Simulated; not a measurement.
## 23Na NMR of the central transition in NaBH4

Cell: a Materials Project structure (computed, not necessarily an observed phase), atoms as given.

```
CELL_PARAMETERS angstrom
8.67184 0.00000 0.00000
0.00000 5.10673 0.00000
0.00000 0.00000 6.16334
ATOMIC_POSITIONS crystal
Na 0.65143 0.25000 0.24340
Na 0.15143 0.25000 0.25660
Na 0.34857 0.75000 0.75660
Na 0.84857 0.75000 0.74340
B 0.79780 0.25000 0.88130
B 0.29780 0.25000 0.61870
B 0.20220 0.75000 0.11870
B 0.70220 0.75000 0.38130
H 0.86037 0.25000 0.70333
H 0.36037 0.25000 0.79667
H 0.13963 0.75000 0.29667
H 0.63963 0.75000 0.20333
H 0.84359 0.75000 0.35642
H 0.34359 0.75000 0.14358
H 0.15641 0.25000 0.64358
H 0.65641 0.25000 0.85642
H 0.33761 0.05953 0.51046
H 0.83761 0.44047 0.98954
H 0.66239 0.55953 0.48954
H 0.16239 0.94047 0.01046
H 0.66239 0.94047 0.48954
H 0.16239 0.55953 0.01046
H 0.33761 0.44047 0.51046
H 0.83761 0.05953 0.98954
```

Sites (sets of like atoms) are named by element and the number of their first atom in this list.

Level of theory: DFT, r2SCAN, plane waves and PAW, scalar-relativistic, 500 eV cutoff, Γ-centred 4×6×5 k-points, Fermi–Dirac smearing 0.02 eV.

23Na has I = 3/2 and Q = 104.0 mb (Pyykkö 2018); at 7.05 T its Larmor frequency is ν₀ = 79.4 MHz. Only the quadrupole interaction is simulated: positions count from each site's isotropic chemical shift, and J coupling is left out, as are shift anisotropy and dipolar coupling, which fast spinning averages.

Problem. What does the 23Na spectrum (fast magic-angle spinning) show for each site?

Solution. 

```csv
site,first shell,C_Q (MHz),η,P_Q (MHz),δ_QIS (ppm),breadth (kHz)
Na,7 H at 2.19–2.57 Å; also 1 B at 2.57 Å,3.92,0.16,3.93,-61.3,10.9
```

δ_QIS = −(ν_Q²/30ν₀²)[I(I+1) − 3/4](1 + η²/3) × 10⁶ ppm with ν_Q = 3|C_Q|/[2I(2I−1)]; it falls as 1/B₀² in ppm, and the breadth as 1/B₀ in kHz.

The largest force is 0.3 eV/Å, so the atoms aren't at the calculated equilibrium and relaxing them would move these values.

Run time: the run behind this (24 atoms in its input) took 79 s of wall time on one thread of Arm Neoverse V2. The command was `dft run input.yaml --threads 1 --pin off --max-ram 2560MiB --backend cpu --events-out ev --progress --plain --runs-dir out`. The host was shared, and the program was a development build.
